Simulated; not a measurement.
A plane-wave DFT run (scalar-relativistic PAW potentials unless the input names others): input and command.

```yaml
crystal:
  lattice:
    - [3.9209911939, 0.0, 0.0]
    - [0.0, 3.9209911939, 0.0]
    - [0.0, 0.0, 8.2903683155]
  atoms:
    - { symbol: Bi, position: [0.0, 0.5, 0.1503040989] }
    - { symbol: Bi, position: [0.5, 0.0, 0.8496959011] }
    - { symbol: Br, position: [0.0, 0.5, 0.6612952839] }
    - { symbol: Br, position: [0.5, 0.0, 0.3387047161] }
    - { symbol: O, position: [0.0, 0.0, 0.0] }
    - { symbol: O, position: [0.5, 0.5, 0.0] }
basis:
  ecutwfc: 500
kpoints:
  mp_grid: { grid: [6, 6, 4] }
hamiltonian:
  xc: r2scan
  pseudopotentials: { kind: nc }
scf:
  occupations: { method: gaussian, width: 0.02 }
  max_iter: 80
output:
  forces: true
  eigenvalues: true
  stress: true
magnetization:
  spin_polarized: true
  spin_orbit: true
```

```bash
dft run input.yaml --threads 1 --pin off --max-ram 2560MiB --backend cpu --events-out ev --progress --plain --runs-dir out
```

Q: Will this input run?

A: The program refuses it, because of spin-orbit coupling on scalar files and without noncollinear: true (magnetization: not typed → {"spin_polarized": true, "spin_orbit": true}; hamiltonian.pseudopotentials: not typed → {"kind": "nc"}). Without those keys it is accepted.

Abridged log:
```
Error: 2 input errors — fix all and re-run
  1. inconsistent input (magnetization.spin_orbit, magnetization.noncollinear): true requires noncollinear: true — spin–orbit coupling acts on 2-spinor wavefunctions; set both flags
  2. inconsistent input (magnetization.spin_orbit, hamiltonian.pseudopotentials.kind): true requires a fully-relativistic hamiltonian.pseudopotentials.kind (nc_fr or paw_fr), or kind: all_electron without datasets and paw, which then solves Dirac's equation on LAPW. paw_fr resolves this project's PAW files (source: dft) by j as it reads them
```